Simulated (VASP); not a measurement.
**RbCaH3 in VASP: one cell, several levels of theory**

Aim: gap, levels, forces and stress of the published phase of RbCaH3 at fixed geometry. Runs: PBE, r2SCAN. The results are then set beside those of the unnamed code for the same cell.

Code: VASP 6.6.1. PAW datasets, plane waves. (Simulation; spin polarisation is off.)

## 1. The structure to begin with

The cell comes from an earlier relaxation with r2SCAN in another program.

It is cubic, Pm-3m (No. 221); a = 4.517 Å in the conventional setting, 18.43 Å³ an atom. Around Rb lie 12 H at 3.19 Å; around Ca lie 6 H at 2.26 Å; around H lie 2 Ca at 2.26 Å and 4 Rb at 3.19 Å.

As a file:

```cif
data_structure
_symmetry_space_group_name_H-M 'Pm-3m'
_symmetry_Int_Tables_number 221
_cell_length_a 4.5165
_cell_length_b 4.5165
_cell_length_c 4.5165
_cell_angle_alpha 90.000
_cell_angle_beta 90.000
_cell_angle_gamma 90.000
_cell_volume 92.13
loop_
_atom_site_label
_atom_site_type_symbol
_atom_site_symmetry_multiplicity
_atom_site_Wyckoff_symbol
_atom_site_fract_x
_atom_site_fract_y
_atom_site_fract_z
_atom_site_occupancy
Rb1 Rb 1 a 0.00000 0.00000 0.00000 1
Ca1 Ca 1 b 0.50000 0.50000 0.50000 1
H1 H 3 c 0.00000 0.50000 0.50000 1
```

## 2. PBE at this geometry

The input, INCAR:

```
ENCUT = 520.000000
SIGMA = 0.020000
EDIFF = 1.00e-07
GGA = PE
PREC = Accurate
IBRION = -1
ISIF = 2
ISMEAR = -1
NBANDS = 19
NELM = 120
NSW = 0
LASPH = .TRUE.
LCHARG = .TRUE.
LELF = .TRUE.
LWAVE = .FALSE.
LREAL = .FALSE.
```

The input, KPOINTS:

```
KPOINTS created by Atomic Simulation Environment
0
Gamma
6 6 6
0 0 0
```

The input, KPOINTS_OPT:

```
special points
5
Reciprocal
0.0000000000 0.0000000000 0.0000000000 1
0.0000000000 0.5000000000 0.0000000000 1
0.5000000000 0.5000000000 0.0000000000 1
0.5000000000 0.5000000000 0.5000000000 1
0.0000000000 0.5000000000 0.5000000000 1
```

The input, POSCAR:

```
Rb Ca H
 1.0000000000000000
     4.5165193057398323   -0.0000000000000000    0.0000000000000000
    -0.0000000000000000    4.5165193057398323   -0.0000000000000000
     0.0000000000000000   -0.0000000000000000    4.5165193057398323
 Rb  Ca  H
   1   1   3
Cartesian
 -0.0000000000000000 -0.0000000000000000  0.0000000000000000
  2.2582596528699161  2.2582596528699161  2.2582596528699161
  0.0000000000000000  2.2582596528699161  2.2582596528699161
  2.2582596528699161 -0.0000000000000000  2.2582596528699161
  2.2582596528699161  2.2582596528699161  0.0000000000000000
```

The run uses the recommended PBE PAW datasets (22 valence electrons a neutral cell).

Launch:

```
$ mpirun -np 1 vasp_std
```

Standard output, without the iteration lines:

```text
POSCAR found type information on POSCAR RbCaH
 POSCAR found :  3 types and       5 ions
 LDA part: xc-table for (Slater+PW92), standard interpolation
 POSCAR, INCAR and KPOINTS ok, starting setup
 FFT: planning ... GRIDC
 FFT: planning ... GRID_SOFT
 FFT: planning ... GRID
 WAVECAR not read
 entering main loop
 Start KPOINTS_OPT (optional k-point list driver)
k-point batch [1-5\5]
```

OSZICAR:

```text
N       E                     dE             d eps       ncg     rms          rms(c)
DAV:   1     0.145281369775E+03    0.14528E+03   -0.10332E+04   760   0.104E+03
DAV:   2    -0.701199073964E+01   -0.15229E+03   -0.14843E+03   879   0.260E+02
DAV:   3    -0.162279954914E+02   -0.92160E+01   -0.91854E+01  1391   0.547E+01
DAV:   4    -0.164787930199E+02   -0.25080E+00   -0.25054E+00   985   0.750E+00
DAV:   5    -0.164911766205E+02   -0.12384E-01   -0.12382E-01  1197   0.104E+00    0.688E+00
DAV:   6    -0.152888363566E+02    0.12023E+01   -0.10187E+00   844   0.381E+00    0.365E+00
DAV:   7    -0.149165783875E+02    0.37226E+00   -0.13896E+00   885   0.424E+00    0.121E+00
DAV:   8    -0.149330772640E+02   -0.16499E-01   -0.12814E-01  1010   0.174E+00    0.317E-01
DAV:   9    -0.149294740167E+02    0.36032E-02   -0.88383E-03   948   0.448E-01    0.857E-02
DAV:  10    -0.149294714396E+02    0.25772E-05   -0.21957E-03  1040   0.252E-01    0.448E-02
DAV:  11    -0.149294749088E+02   -0.34693E-05   -0.14093E-04  1038   0.589E-02    0.249E-02
DAV:  12    -0.149294883436E+02   -0.13435E-04   -0.66284E-05  1146   0.587E-02    0.184E-02
DAV:  13    -0.149294856689E+02    0.26746E-05   -0.70633E-06  1103   0.192E-02    0.658E-03
DAV:  14    -0.149294845864E+02    0.10825E-05   -0.15213E-06  1104   0.886E-03    0.447E-04
DAV:  15    -0.149294844970E+02    0.89359E-07   -0.14312E-07   828   0.214E-03
   1 F= -.14929484E+02 E0= -.14929484E+02  d E =-.207844E-11
       N       E                     dE             ncg
DAV:   1    -0.204500359215E+03   -0.35125E+04      190
DAV:   2    -0.908637999340E+03   -0.70414E+03      210
DAV:   3    -0.950795422472E+03   -0.42157E+02      356
DAV:   4    -0.951862654745E+03   -0.10672E+01      238
DAV:   5    -0.951903207337E+03   -0.40553E-01      296
DAV:   6    -0.951903479732E+03   -0.27240E-03      257
DAV:   7    -0.951903486233E+03   -0.65002E-05      274
DAV:   8    -0.951903486331E+03   -0.98576E-07      257
```

The lines after F= are the extra pass for the points of KPOINTS_OPT, at fixed density; their E is not a total energy.

OUTCAR, selected sections:

```text
k-points           NKPTS =     20   k-points in BZ     NKDIM =     20   number of bands    NBANDS=     19

   NELECT =      22.0000    total number of electrons

   dimension x,y,z NGX =    36 NGY =   36 NGZ =   36
   dimension x,y,z NGXF=    72 NGYF=   72 NGZF=   72

  energy-cutoff  :      520.00
  volume of cell :       92.13
      direct lattice vectors                 reciprocal lattice vectors
     4.516519306  0.000000000  0.000000000     0.221409438  0.000000000  0.000000000
     0.000000000  4.516519306  0.000000000     0.000000000  0.221409438  0.000000000
     0.000000000  0.000000000  4.516519306     0.000000000  0.000000000  0.221409438

 k-points in reciprocal lattice and weights: KPOINTS created by Atomic Simulation Env
   0.00000000  0.00000000  0.00000000       0.005
   0.16666667  0.00000000  0.00000000       0.028
   0.33333333  0.00000000  0.00000000       0.028
   0.50000000  0.00000000  0.00000000       0.014
   0.16666667  0.16666667  0.00000000       0.056
   0.33333333  0.16666667  0.00000000       0.111
   0.50000000  0.16666667  0.00000000       0.056
   0.33333333  0.33333333  0.00000000       0.056
[... 12 more k-points ...]

 E-fermi :  -0.7341

 k-point     1 :       0.0000    0.0000    0.0000
  band No.  band energies     occupation
      1     -39.6528      2.00000
      2     -26.4665      2.00000
      3     -20.6716      2.00000
      4     -20.6716      2.00000
      5     -20.6716      2.00000
      6     -10.5238      2.00000
      7     -10.5238      2.00000
      8     -10.5238      2.00000
      9      -3.9271      2.00000
     10      -1.5955      2.00000
     11      -1.5955      2.00000
     12       5.0279      0.00000
     13       5.0279      0.00000
     14       5.0279      0.00000
     15       6.3599      0.00000
     16       6.3599      0.00000
     17       6.4307      0.00000
     18       6.4307      0.00000
     19       6.4307      0.00000

 k-point     2 :       0.1667    0.0000    0.0000
  band No.  band energies     occupation
      1     -39.6525      2.00000
      2     -26.4650      2.00000
      3     -20.6795      2.00000
      4     -20.6711      2.00000
      5     -20.6711      2.00000
      6     -10.5767      2.00000
      7     -10.5206      2.00000
      8     -10.5206      2.00000
      9      -3.7020      2.00000
     10      -1.5660      2.00000
     11      -1.5409      2.00000
     12       4.8845      0.00000
     13       4.8845      0.00000
     14       5.0964      0.00000
     15       5.4867      0.00000
     16       5.8636      0.00000
     17       6.1074      0.00000
     18       6.1074      0.00000
     19       6.8296      0.00000

 k-point     3 :       0.3333    0.0000    0.0000
  band No.  band energies     occupation
      1     -39.6520      2.00000
      2     -26.4619      2.00000
      3     -20.6954      2.00000
      4     -20.6702      2.00000
      5     -20.6702      2.00000
      6     -10.6788      2.00000
      7     -10.5142      2.00000
      8     -10.5142      2.00000
      9      -3.1336      2.00000
     10      -1.6488      2.00000
     11      -1.4246      2.00000
     12       4.6458      0.00000
     13       4.6458      0.00000
     14       4.8775      0.00000
     15       5.0912      0.00000
     16       5.2489      0.00000
     17       5.6065      0.00000
     18       5.6065      0.00000
     19       6.5275      0.00000

 k-point     4 :       0.5000    0.0000    0.0000
  band No.  band energies     occupation
      1     -39.6518      2.00000
      2     -26.4604      2.00000
      3     -20.7033      2.00000
      4     -20.6698      2.00000
      5     -20.6698      2.00000
      6     -10.7281      2.00000
      7     -10.5110      2.00000
      8     -10.5110      2.00000
      9      -2.6790      2.00000
     10      -1.8812      2.00000
     11      -1.3622      2.00000
     12       4.5440      0.00000
     13       4.5440      0.00000
     14       4.7660      0.00000
     15       5.1236      0.00000
     16       5.3353      0.00000
     17       5.3986      0.00000
     18       5.3986      0.00000
     19       5.4885      0.00000

 k-point     5 :       0.1667    0.1667    0.0000
  band No.  band energies     occupation
      1     -39.6523      2.00000
      2     -26.4634      2.00000
      3     -20.6795      2.00000
      4     -20.6789      2.00000
      5     -20.6707      2.00000
      6     -10.5789      2.00000
      7     -10.5628      2.00000
      8     -10.5171      2.00000
      9      -3.4926      2.00000
     10      -1.5218      2.00000
     11      -1.5025      2.00000
     12       4.3318      0.00000
     13       4.7097      0.00000
     14       5.0044      0.00000
     15       5.1719      0.00000
     16       5.9212      0.00000
     17       6.1075      0.00000
     18       6.1410      0.00000
     19       6.9440      0.00000

 k-point     6 :       0.3333    0.1667    0.0000
  band No.  band energies     occupation
      1     -39.6518      2.00000
      2     -26.4603      2.00000
      3     -20.6953      2.00000
      4     -20.6785      2.00000
      5     -20.6699      2.00000
      6     -10.6685      2.00000
      7     -10.5585      2.00000
      8     -10.5101      2.00000
      9      -2.9703      2.00000
     10      -1.5645      2.00000
     11      -1.4102      2.00000
     12       3.6909      0.00000
     13       4.4637      0.00000
     14       4.7411      0.00000
     15       4.8735      0.00000
     16       5.6461      0.00000
     17       5.7839      0.00000
     18       6.2704      0.00000
     19       6.8487      0.00000

 k-point     7 :       0.5000    0.1667    0.0000
  band No.  band energies     occupation
      1     -39.6515      2.00000
      2     -26.4587      2.00000
      3     -20.7033      2.00000
      4     -20.6782      2.00000
      5     -20.6694      2.00000
      6     -10.7150      2.00000
      7     -10.5532      2.00000
      8     -10.5066      2.00000
      9      -2.5735      2.00000
     10      -1.7340      2.00000
     11      -1.3655      2.00000
     12       3.4990      0.00000
     13       4.3724      0.00000
     14       4.5941      0.00000
     15       4.9839      0.00000
     16       5.3236      0.00000
     17       5.4955      0.00000
     18       6.3146      0.00000
     19       6.3659      0.00000

[... the tables of k-points 8 to 20 left out ...]

  Total        0.2280165      0.2280165      0.2280165      0.0000000      0.0000000      0.0000000
  in kB        3.9652021      3.9652021      3.9652021      0.0000000      0.0000000      0.0000000
  external PRESSURE =       3.9652021 kB  Pullay stress =       0.0000000 kB

 POSITION                                       TOTAL-FORCE (eV/Angst)
 -----------------------------------------------------------------------------------
      0.00000      0.00000      0.00000         0.000000      0.000000      0.000000
      2.25826      2.25826      2.25826         0.000000      0.000000      0.000000
      0.00000      2.25826      2.25826         0.000000      0.000000      0.000000
      2.25826      0.00000      2.25826         0.000000      0.000000      0.000000
      2.25826      2.25826      0.00000         0.000000      0.000000      0.000000
 -----------------------------------------------------------------------------------
    total drift:                                0.000000      0.000000      0.000000

  FREE ENERGIE OF THE ION-ELECTRON SYSTEM (eV)
  ---------------------------------------------------
  free  energy   TOTEN  =       -14.9294844970 eV

  energy  without entropy=      -14.9294844970  energy(sigma->0) =      -14.92948450
```

Hardware: 1 MPI rank of Intel Xeon Platinum 8488C, shared host.

The levels at the points of KPOINTS_OPT are read from vasprun.xml.

Band energies at the special points (eV, zero at the top of v, the last band that the electrons fill by count):

| point | v−1 | v | c | c+1 |
| --- | --- | --- | --- | --- |
| Γ | -0.39 | -0.39 | 6.23 | 6.23 |
| X | -0.68 | -0.16 | 5.75 | 5.75 |
| M | 0.00 | 0.00 | 3.26 | 5.14 |
| R | -0.20 | -0.20 | 4.55 | 4.55 |

Gap with PBE: 3.26 eV, direct (M). Pressure: 0.40 GPa; the forces vanish within 0.01 eV/Å.

Density in a lattice plane of the grid's cell (edges 4.52 and 4.52 Å, at 0.500 of the third edge), which holds Ca and H.

Ten even steps from '0' (0.01 e/Å³) to '9' (6.87 e/Å³):
```
000000000001110000000000
000000000000000000000000
000000000000000000000000
000000000000000000000000
000000000000000000000000
000000000000100000000000
000000000112321100000000
000000001245654210000000
110000001368886310000001
211000002479997420000011
110000001368886310000001
000000001245654210000000
000000000112321100000000
000000000000100000000000
000000000000000000000000
000000000000000000000000
000000000000000000000000
000000000000000000000000
000000000001110000000000
000000000011211000000000
```
Columns run along the first of these edges and rows up along the second, over one cell in 24 and 20 even steps from the bottom left corner. Atoms in the plane (fractional): Ca at (0.50, 0.50), H at (0.00, 0.50), H at (0.50, 1.00).

ELF in the same plane.

Values, 12 rows by 12 columns:
```
0.01 0.02 0.08 0.66 0.98 0.99 0.99 0.99 0.98 0.66 0.08 0.02
0.13 0.08 0.05 0.16 0.56 0.75 0.78 0.75 0.56 0.16 0.05 0.08
0.85 0.66 0.16 0.03 0.05 0.09 0.13 0.09 0.05 0.03 0.16 0.66
0.99 0.98 0.56 0.05 0.24 0.67 0.75 0.67 0.24 0.05 0.56 0.98
0.99 0.99 0.75 0.09 0.67 0.73 0.66 0.73 0.67 0.09 0.75 0.99
0.99 0.99 0.78 0.13 0.75 0.66 0.47 0.66 0.75 0.13 0.78 0.99
0.99 0.99 0.75 0.09 0.67 0.73 0.66 0.73 0.67 0.09 0.75 0.99
0.99 0.98 0.56 0.05 0.24 0.67 0.75 0.67 0.24 0.05 0.56 0.98
0.85 0.66 0.16 0.03 0.05 0.09 0.13 0.09 0.05 0.03 0.16 0.66
0.13 0.08 0.05 0.16 0.56 0.75 0.78 0.75 0.56 0.16 0.05 0.08
0.01 0.02 0.08 0.66 0.98 0.99 0.99 0.99 0.98 0.66 0.08 0.02
0.01 0.01 0.13 0.85 0.99 0.99 0.99 0.99 0.99 0.85 0.13 0.01
```
Columns run along the first of these edges and rows up along the second, over one cell in 12 and 12 even steps from the bottom left corner. Atoms in the plane (fractional): Ca at (0.50, 0.50), H at (0.00, 0.50), H at (0.50, 1.00).

Both are smooth fields of the valence electrons: close to the nuclei they are not physical.

Maxima of ELF outside the ion cores: 1.00 at H.

(Part 1 of 2 ends here.)

Wall-clock times with 5 atoms in the input: PBE single point, 32 s; r2SCAN single point, 96 s. They ran on one MPI rank of Intel Xeon Platinum 8488C. The times give a sense of scale, and aren't a controlled comparison. The machines were shared, so the times are rough.
